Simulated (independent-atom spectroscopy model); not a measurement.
Calculated for a thin film: kinematic factor at the mean atomic weight, Rutherford cross section in the laboratory frame with L'Ecuyer screening, area = atoms × cross section. Energy loss, isotope splitting and nuclear resonances are left out, resolution is ideal, and atoms about as light as the ion give no peak. Conditions: 2 MeV ⁴He ions, scattering angle 160°.

Problem. Which composition gives this spectrum?

```csv
energy (keV),relative intensity
1356,2.9
1857,100.0
```

In this model the signal per atom, relative to the largest, is 0.0579 for the peak at 1356, 1.00 for the peak at 1857.

A. Ca₂Bi
B. CaBi₃
C. CaBi₂
D. Ca₃Bi

Solution. C. Assignments: 1356 Ca, 1857 Bi. Intensity over signal per atom gives Ca 2.9/0.0579 ≈ 50, Bi 100.0/1.00 ≈ 100, in the ratio 1 : 2.
